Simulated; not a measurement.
The system is CrSe2.

```
CELL_PARAMETERS angstrom
3.52807 0.00000 0.00000
-1.76403 3.05539 0.00000
0.00000 0.00000 5.77303
ATOMIC_POSITIONS crystal
Se 0.33333 0.66667 0.24715
Se 0.66667 0.33333 0.75285
Cr 0.00000 0.00000 0.00000
```

The cell comes from a database or a generator and needn't be the stable form of this composition.

* Program: an electronic-structure code
* Task: relaxation of cell and atoms
* Functional: revPBE
* Dispersion: D4
* Potentials or basis: built-in PAW
* Cutoff: 420 eV (not typed: the program's choice for these potentials)
* k mesh: 9 × 9 × 5
* Occupations: fermi-dirac, width 0.05 eV
* Spin: collinear spin, ferromagnetic start
* Starting moments: [0.0, 0.0, 3.0] μB

At the start: volume 20.74 Å³/atom.

Q: Where does the relaxation end?

A: It ends after 7 steps and the volume is 18.67 Å³/atom (-10.0 %); space group P-3m1 (No. 164, to 0.05 Å); moment 2.18 μB per cell.

The path:
```tsv
step	energy change (eV)	largest force (eV/Å)	volume (Å³)
1	0.0000	0.2080	62.23
2	-0.0735	0.5471	54.78
3	-0.0995	0.1321	56.54
4	-0.1029	0.0043	56.17
5	-0.1034	0.0133	55.88
6	-0.1035	0.0002	56.00
7	-0.1024	0.0005	56.00
```

Final structure:
```cif
data_structure
_symmetry_space_group_name_H-M 'P 1'
_symmetry_Int_Tables_number 1
_cell_length_a 3.4335
_cell_length_b 3.4335
_cell_length_c 5.4848
_cell_angle_alpha 90.000
_cell_angle_beta 90.000
_cell_angle_gamma 120.000
_cell_volume 56.00
loop_
_atom_site_label
_atom_site_type_symbol
_atom_site_fract_x
_atom_site_fract_y
_atom_site_fract_z
_atom_site_occupancy
Se1 Se 0.33333 0.66667 0.26585 1
Se2 Se 0.66667 0.33333 0.73415 1
Cr1 Cr 0.00000 0.00000 0.00000 1
```

Caveat: the plane-wave basis is chosen anew once the cell has moved, so the energies of steps on either side of that aren't comparable; a cell with one magnetic atom can't hold antiferromagnetic order, which such compounds often take; the PAW data sets come from PBE, with cores solved anew for the run's functional, which leaves a small shift of forces and pressure.

The revPBE+D4 cell relaxation behind this (3 atoms in its input) took 12 s of wall time on 2 threads of AMD EPYC 9R45 (Zen 5), with a peak memory of 0.5 GiB. Launch command: `dft run input.yaml --threads 2 --pin off --max-ram 5632MiB --backend cpu --events-out ev --progress --plain --runs-dir out`. The host was shared with other jobs. The program was a development build.
